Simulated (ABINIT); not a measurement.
# MoP (P1) in ABINIT: convergence with nband

Aim: find how far nband must go before the results for MoP settle, at PBE. This setting moves, with any that are tied to it; all else stays.

Everything below comes from runs of ABINIT 10.8.3 (patched build). Logs are shortened: lines on timing, memory, paths and dates and some standing lists are left out, and cuts for length are marked. The log counts tension as positive stress, the text compression.

## Step 1: The cell of the first run

The typed cell holds 2 atoms: a = 3.223 Å, b = 3.223 Å, c = 3.191 Å, α = 90.00°, β = 90.00°, γ = 120.00°.

The cell isn't the ideal one: atoms moved at random, drawn with an rms of 0.05 Å.

## Step 2: With nband 11

run.abi reads:

```
# Pseudopotentials
pp_dirpath "./"
pseudos "Mo.GGA_PBE-JTH.xml, P.GGA_PBE-JTH.xml"

# Structure
acell 3*1.0 Angstrom
rprim
     3.2230000000     0.0000000000     0.0000000000
    -1.6115000000     2.7911998764     0.0000000000
     0.0000000000     0.0000000000     3.1910000000
ntypat 2
znucl 42 15
natom 2
typat 1 2
xcart
    -0.0446927296     0.0321750803     0.0085627648
    -0.0876435512     3.5547978128     2.9554503346
chkprim 0
chksymtnons 0
tolsym 1.0e-6

# Plane-wave basis
ecut 20.0
pawecutdg 40.0
pawxcdev 0

# k points
kptopt 1
ngkpt 8 8 7
nshiftk 1
shiftk 0.0 0.0 0.0

# Exchange and correlation
ixc 11

# Bands and occupations
nband 11
occopt 4
tsmear 0.05 eV

# SCF cycle
nstep 100
tolvrs 1.0e-9

# Output
iomode 3
prtwf 0
prtden 0
prteig 0
prtebands 0
```

Potentials or basis: JTH PAW PBE v2.0.

Started as:

```bash
$ abinit run.abi > log 2>&1
```

run.abo:

```text
.Version 10.8.3 of ABINIT
 Symmetries : space group P1 (#  1); Bravais aP (primitive triclinic)
================================================================================
 Values of the parameters that define the memory need of the present run
     intxc =       0    ionmov =       0      iscf =      17    lmnmax =      18
     lnmax =       6     mgfft =      27  mpssoang =       3    mqgrid =    3001
     natom =       2  nloc_mem =       2    nspden =       1   nspinor =       1
    nsppol =       1      nsym =       1    n1xccc =       1    ntypat =       2
    occopt =       4   xclevel =       2
       mpw =         841          nfft =       19683          nkpt =         226
 PAW method is used; the additional fine FFT grid is defined by:
   mgfftf=        36    nfftf =     46656
================================================================================
================================================================================

--------------------------------------------------------------------------------
------------- Echo of variables that govern the present computation ------------
--------------------------------------------------------------------------------
 -outvars: echo values of preprocessed input variables --------
            acell      1.8897261259E+00  1.8897261259E+00  1.8897261259E+00 Bohr
              amu      9.59400000E+01  3.09737620E+01
          chkprim           0
      chksymtnons           0
             ecut      2.00000000E+01 Hartree
                       outvar_i_n : Printing only first  50 k-points.
              ixc          11
                       outvar_i_n : Printing only first  50 k-points.
         kptrlatt        8    0    0      0    8    0      0    0    7
          kptrlen      4.22108125E+01
            natom           2
            nband          11
            ngfft          27      27      27
          ngfftdg          36      36      36
             nkpt         226
            nstep         100
             nsym           1
           ntypat           2
                       prtocc : prtvol=0, do not print more k-points.
           occopt           4
        pawecutdg      4.00000000E+01 Hartree
         pawxcdev           0
           prtden           0
        prtebands           0
           prteig           0
            prtwf           0
            rprim      3.2230000000E+00  0.0000000000E+00  0.0000000000E+00
                      -1.6115000000E+00  2.7911998764E+00  0.0000000000E+00
                       0.0000000000E+00  0.0000000000E+00  3.1910000000E+00
          spgroup           1
           tolsym      1.00000000E-06
           tolvrs      1.00000000E-09
           tsmear      1.83746611E-03 Hartree
            typat      1  2
           useylm           1
                       outvars : Printing only first  50 k-points.
           xangst     -2.3650373981E-02  1.7026319242E-02  4.5312199914E-03
                      -4.6378969946E-02  1.8811179906E+00  1.5639569640E+00
            xcart     -4.4692729600E-02  3.2175080300E-02  8.5627648000E-03
                      -8.7643551200E-02  3.5547978128E+00  2.9554503346E+00
             xred     -4.2879999949E-03  6.0999999986E-03  1.4199999973E-03
                       3.2258299979E-01  6.7394599954E-01  4.9011499968E-01
            znucl       42.00000   15.00000

================================================================================

 chkinp: Checking input parameters for consistency.

================================================================================
== DATASET  1 ==================================================================

--- !DatasetInfo
iteration_state: {dtset: 1, }
dimensions: {natom: 2, nkpt: 226, mband: 11, nsppol: 1, nspinor: 1, nspden: 1, mpw: 841, }
cutoff_energies: {ecut:  20.0, pawecutdg:  40.0, }
electrons: {nelect:   1.90000000E+01, charge:   0.00000000E+00, occopt:   4.00000000E+00, tsmear:   1.83746611E-03, }
meta: {optdriver: 0, ionmov: 0, optcell: 0, iscf: 17, paral_kgb: 0, }
...

 Exchange-correlation functional for the present dataset will be:
  GGA: Perdew-Burke-Ernzerhof functional - ixc=11
  J.P.Perdew, K.Burke, M.Ernzerhof, PRL 77, 3865 (1996)

[... 83 lines left out ...]
xred      :
- [ -4.2880E-03,   6.1000E-03,   1.4200E-03, Mo]
- [  3.2258E-01,   6.7395E-01,   4.9011E-01,  P]
cartesian_forces: # hartree/bohr
- [ -5.68279226E-03,   9.87458490E-04,  -9.87790270E-03, ]
- [  5.68279226E-03,  -9.87458490E-04,   9.87790270E-03, ]
force_length_stats: {min:   1.14386260E-02, max:   1.14386260E-02, mean:   1.14386260E-02, }
...

 Integrated electronic density in atomic spheres:
 ------------------------------------------------
 Atom  Sphere_radius  Integrated_density
    1        2.20740         11.36671601
    2        1.60765          1.61606817

================================================================================

 ----iterations are completed or convergence reached----

 Mean square residual over all n,k,spin=   16.735E-07; max=  90.361E-05
 reduced coordinates (array xred) for    2 atoms
      -0.004287999995      0.006099999999      0.001419999997
       0.322582999788      0.673945999543      0.490114999676
 rms dE/dt=  4.1844E-02; max dE/dt=  5.9573E-02; dE/dt below (all hartree)
    1       0.034517137896     -0.022413895476      0.059572947139
    2      -0.034705946919      0.022614550603     -0.059556852489

 cartesian coordinates (angstrom) at end:
    1     -0.02365037398133     0.01702631924218     0.00453121999141
    2     -0.04637896994619     1.88111799062542     1.56395696396496

 cartesian forces (hartree/bohr) at end:
    1     -0.00568279226303     0.00098745848950    -0.00987790270443
    2      0.00568279226303    -0.00098745848950     0.00987790270443
 frms,max,avg= 6.6040938E-03 9.8779027E-03   1.550E-05 -1.007E-05 -1.335E-06 h/b

 cartesian forces (eV/Angstrom) at end:
    1     -0.29222092740154     0.05077715711159    -0.50794217973622
    2      0.29222092740154    -0.05077715711159     0.50794217973622
 frms,max,avg= 3.3959616E-01 5.0794218E-01   7.970E-04 -5.179E-04 -6.862E-05 e/A
 length scales=  1.889726125908  1.889726125908  1.889726125908 bohr
              =  1.000000000000  1.000000000000  1.000000000000 angstroms
 Fermi (or HOMO) energy (hartree) =   0.48645   Average Vxc (hartree)=  -0.45007
 Eigenvalues (hartree) for nkpt= 226  k points:
 kpt#   1, nband= 11, wtk=  0.00223, kpt=  0.0000  0.0000  0.0000 (reduced coord)
  -1.76638   -0.81599   -0.80909   -0.80837   -0.02865    0.32966    0.36092    0.36268
   0.45762    0.49179    0.49542
      occupation numbers for kpt#   1
   2.00000    2.00000    2.00000    2.00000    2.00000    2.00000    2.00000    2.00000
   2.00000    0.00023    0.00000
 prteigrs : prtvol=0 or 1, do not print more k-points.

--- !EnergyTerms
iteration_state     : {dtset: 1, }
comment             : Components of total free energy in Hartree
kinetic             :  1.24374948208061E+01
hartree             :  1.38554745017785E+01
xc                  : -6.20156530633025E+00
Ewald energy        : -6.32023409725843E+01
psp_core            :  2.76107467769191E+00
local_psp           : -4.55558631866112E+01
PAW spherical_terms :  1.03450470696120E+01
internal            : -7.55606783956372E+01
'-kT*entropy'       : -1.55740480420882E-05
total_energy        : -7.55606939696853E+01
total_energy_eV     : -2.05611122862347E+03
...

--- !EnergyTermsDC
iteration_state     : {dtset: 1, }
comment             : '"Double-counting" decomposition of free energy'
band_energy         : -5.17516162562692E+00
Ewald energy        : -6.32023409725843E+01
psp_core            :  2.76107467769191E+00
xc_dc               : -1.24946561925190E+01
PAW spherical_terms :  2.55041099093752E+00
internal            : -7.55606731221008E+01
'-kT*entropy'       : -1.55740480420882E-05
total_energy_dc     : -7.55606886961488E+01
total_energy_dc_eV  : -2.05611108512324E+03
...

--- !EnergyTermsWithPAWCore
iteration_state     : {dtset: 1, }
comment             : 'Components of total free energy, including PAW core contributions'
Total energy        : -4.39116831017220E+03
Total energy DC     : -4.39116830489866E+03
Total energy (eV)   : -1.19489776959207E+05
Total energy DC (eV): -1.19489776815707E+05
...

 Cartesian components of stress tensor (hartree/bohr^3)
  sigma(1 1)= -9.85312226E-05  sigma(3 2)=  1.25714656E-06
  sigma(2 2)= -8.88999818E-05  sigma(3 1)= -7.03269558E-06
  sigma(3 3)= -1.28846854E-04  sigma(2 1)=  2.84214510E-05

-Cartesian components of stress tensor (GPa)         [Pressure=  3.1017E+00 GPa]
- sigma(1 1)= -2.89888865E+00  sigma(3 2)=  3.69865286E-02
- sigma(2 2)= -2.61552777E+00  sigma(3 1)= -2.06909048E-01
- sigma(3 3)= -3.79080533E+00  sigma(2 1)=  8.36187958E-01

== END DATASET(S) ==============================================================
================================================================================

 -outvars: echo values of variables after computation  --------
            acell      1.8897261259E+00  1.8897261259E+00  1.8897261259E+00 Bohr
           etotal     -7.5560688696E+01
            fcart     -5.6827922630E-03  9.8745848950E-04 -9.8779027044E-03
                       5.6827922630E-03 -9.8745848950E-04  9.8779027044E-03
            rprim      3.2230000000E+00  0.0000000000E+00  0.0000000000E+00
                      -1.6115000000E+00  2.7911998764E+00  0.0000000000E+00
                       0.0000000000E+00  0.0000000000E+00  3.1910000000E+00
           strten     -9.8531222584E-05 -8.8899981812E-05 -1.2884685427E-04
                       1.2571465561E-06 -7.0326955816E-06  2.8421451015E-05
           xangst     -2.3650373981E-02  1.7026319242E-02  4.5312199914E-03
                      -4.6378969946E-02  1.8811179906E+00  1.5639569640E+00
             xred     -4.2879999949E-03  6.0999999986E-03  1.4199999973E-03
                       3.2258299979E-01  6.7394599954E-01  4.9011499968E-01
 Calculation completed.
```

Wall time 60 s (1 thread of Arm Neoverse V1, shared host); peak memory 0.17 GiB.

What came out:

| Item | Value |
| --- | --- |
| Free energy | -2056.1111 eV |
| Pressure | 3.1 GPa |
| Largest force | 0.588 eV/Å |
| Band gap on the k mesh | none (metal or under the smearing width) |
| Valence electrons inside the program's atomic spheres | Mo 11.37; P 1.62 |

## Step 3: With nband 12

run.abi, as its differences from that of step 2:

```diff
@@ -36,3 +36,3 @@
 # Bands and occupations
-nband 11
+nband 12
 occopt 4
```

Potentials or basis: JTH PAW PBE v2.0.

Started as:

```bash
$ abinit run.abi > log 2>&1
```

Wall time 64 s (1 thread of Arm Neoverse V1, shared host); peak memory 0.17 GiB.

Results (log left out):

```yaml
Free_energy: -2056.1111 eV
Pressure: 3.1 GPa
Largest_force: 0.588 eV/Å
Band_gap_on_the_k_mesh: none (metal or under the smearing width)
Valence_electrons_inside_the_program's_atomic_spheres: Mo 11.37; P 1.62
```

## Step 4: With nband 13

run.abi, as its differences from that of step 3:

```diff
@@ -36,3 +36,3 @@
 # Bands and occupations
-nband 12
+nband 13
 occopt 4
```

Started as:

```bash
$ abinit run.abi > log 2>&1
```

Wall time 70 s (1 thread of Arm Neoverse V1, shared host); peak memory 0.18 GiB.

It converged, with:

```yaml
Free_energy: -2056.1111 eV
Pressure: 3.1 GPa
Largest_force: 0.588 eV/Å
Band_gap_on_the_k_mesh: none (metal or under the smearing width)
Valence_electrons_inside_the_program's_atomic_spheres: Mo 11.37; P 1.62
```

## Step 5: With nband 14

run.abi, as its differences from that of step 4:

```diff
@@ -36,3 +36,3 @@
 # Bands and occupations
-nband 13
+nband 14
 occopt 4
```

Started as:

```bash
$ abinit run.abi > log 2>&1
```

It took 75 s on 1 thread of Arm Neoverse V1, shared host; peak memory 0.18 GiB.

Results (log left out):

```
Free energy                                           : -2056.1111 eV
Pressure                                              : 3.1 GPa
Largest force                                         : 0.588 eV/Å
Band gap on the k mesh                                : none (metal or under the smearing width)
Valence electrons inside the program's atomic spheres : Mo 11.37; P 1.62
```

## Step 6: With nband 15

run.abi, as its differences from that of step 5:

```diff
@@ -36,3 +36,3 @@
 # Bands and occupations
-nband 14
+nband 15
 occopt 4
```

Potentials or basis: JTH PAW PBE v2.0.

Started as:

```bash
$ abinit run.abi > log 2>&1
```

Wall time 81 s (1 thread of Arm Neoverse V1, shared host); peak memory 0.18 GiB.

The run converged. Its results:

```
Free energy                                           : -2056.1111 eV
Pressure                                              : 3.1 GPa
Largest force                                         : 0.588 eV/Å
Band gap on the k mesh                                : none (metal or under the smearing width)
Valence electrons inside the program's atomic spheres : Mo 11.37; P 1.62
```

## Step 7: With nband 18

run.abi, as its differences from that of step 6:

```diff
@@ -36,3 +36,3 @@
 # Bands and occupations
-nband 15
+nband 18
 occopt 4
```

Started as:

```bash
$ abinit run.abi > log 2>&1
```

It took 97 s on 1 thread of Arm Neoverse V1, shared host; peak memory 0.19 GiB.

The run converged. Its results:

```
Free energy                                           : -2056.1111 eV
Pressure                                              : 3.1 GPa
Largest force                                         : 0.588 eV/Å
Band gap on the k mesh                                : none (metal or under the smearing width)
Valence electrons inside the program's atomic spheres : Mo 11.37; P 1.62
```

## Step 8: With nband 24

run.abi, as its differences from that of step 7:

```diff
@@ -36,3 +36,3 @@
 # Bands and occupations
-nband 18
+nband 24
 occopt 4
```

Started as:

```bash
$ abinit run.abi > log 2>&1
```

It took 2.1 min on 1 thread of Arm Neoverse V1, shared host; peak memory 0.21 GiB.

The run converged. Its results:

| Quantity | Value |
| --- | --- |
| Free energy | -2056.1111 eV |
| Pressure | 3.1 GPa |
| Largest force | 0.588 eV/Å |
| Band gap on the k mesh | none (metal or under the smearing width) |
| Valence electrons inside the program's atomic spheres | Mo 11.37; P 1.62 |

## Step 9: Result

| nband | energy less the tightest run (meV/atom) | SCF cycles | CPU time (s) | peak memory (GiB) |
| --- | --- | --- | --- | --- |
| 11 | 0.00 | 10 | 60 | 0.17 |
| 12 | 0.00 | 10 | 64 | 0.17 |
| 13 | 0.00 | 10 | 70 | 0.18 |
| 14 | 0.00 | 10 | 75 | 0.18 |
| 15 | 0.00 | 10 | 81 | 0.18 |
| 18 | 0.00 | 10 | 97 | 0.19 |
| 24 | 0.00 | 10 | 130 | 0.21 |

Against the tightest run, the energy stays within 1 meV/atom from 11 on. The tightest run that finished is the yardstick and may itself not be fully converged.
